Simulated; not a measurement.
# BiBrO: equation of state with PBE

The system is BiBrO.

```xyz
6
Lattice="3.9160 0.0000 0.0000 0.0000 3.9160 0.0000 0.0000 0.0000 8.0770" Properties=species:S:1:pos:R:3 pbc="T T T"
Bi    1.9580    0.0000    6.8331
Bi    0.0000    1.9580    1.2439
Br    1.9580    0.0000    2.8027
Br    0.0000    1.9580    5.2743
O     1.9580    1.9580    0.0000
O     0.0000    0.0000    0.0000
```

```json
{"Program": "unnamed code", "Task": "equation of state", "Functional": "PBE", "Potentials or basis": "built-in PAW", "Cutoff": "420 eV", "Density cutoff": "1680 eV", "k mesh": "7 × 7 × 4", "Occupations": "fermi-dirac, width 0.05 eV", "Spin": "no spin polarisation"}
```

```json
{"Equilibrium volume": "21.59 Å³/atom", "Bulk modulus at fixed shape and positions": "80 GPa", "Pressure derivative of the bulk modulus": "4.4"}
```

Energy against volume, from the lowest point:
| volume (Å³/atom) | energy (meV/atom) |
| --- | --- |
| 19.405 | 66.80 |
| 19.818 | 42.25 |
| 20.231 | 23.86 |
| 20.644 | 11.06 |
| 21.056 | 3.29 |
| 21.469 | 0.00 |
| 21.882 | 0.80 |

All runs of the series together: 28 s on 2 threads of Arm Neoverse V2 (shared host).

Caveat: the cell was scaled at fixed shape and fractional positions, which overstates the stiffness of a crystal with free parameters, most of all of layers and chains.
